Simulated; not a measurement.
The elements of this relaxed trial crystal are hidden behind letters.

```
lattice vectors (Å)
   5.3820    0.0000    0.0000
   0.0000    5.3820    0.0000
   0.0000    0.0000    2.9900
fractional positions
X 0.5000 0.5000 0.5000
Z 0.0000 0.0000 0.0000
Q 0.0000 0.5000 0.0000
Q 0.5000 0.0000 0.0000
```

Method: DFT PBE, scalar-relativistic, plane waves, PAW. Settings of the last relaxation (4-atom cell): 420 eV, 10×10×14 k points, Gaussian smearing of 0.10 eV, no spin polarisation.

- Space group: P4/mmm (No. 123)
- Conventional cell: a = 5.382 Å, c = 2.990 Å
- Volume per atom: 21.65 Å³
- Density: 6.41 g/cm³
- Energy over the elements: +0.13 eV/atom
- Gap on the 10×10×14 mesh of the 4-atom cell: 0 eV (a metal)

Energies are uncorrected and count from the elements' standard states at the same level.

Question: X is a p-block element of period 5, Z is a p-block element of period 4 and Q is a p-block element of period 4. Which elements are they?

Answer: X = In, Z = Ga, Q = As, so the formula is InGaAs2. Density times volume gives a mean mass of 6.41 × 21.65/1.6605 = 83.6 u per atom, and this set has 83.6 u. In is surrounded by 2 In at 2.99 Å and 8 As at 3.08 Å; Ga has 4 As at 2.69 Å and 2 Ga at 2.99 Å; around As lie 2 Ga at 2.69 Å, 2 As at 2.99 Å and 4 In at 3.08 Å. Other sets within the hints have nearly the same mass, so mass alone doesn't settle it; this one was computed.

Symmetry constrained the relaxation, so the result can be a saddle point. Another cell of InGaAs2 relaxed alike, in P-4m2 (a Materials Project cell), lies 0.41 eV/atom lower, so this cell isn't the stable form at this level.

Wall times with 4 atoms in the input, where recorded: PBE single point, 4.5 s; PBE cell relaxation (4 runs), 28 s to 4.5 min each. They ran on one thread of Intel Xeon Platinum 8259CL (Skylake/Cascade Lake). Launch command: `dft run input.yaml --threads 1 --pin off --max-ram 2560MiB --backend cpu --events-out ev --progress --plain --runs-dir out`. This isn't a like-for-like benchmark. The hosts were shared with other jobs. The program was a development build.
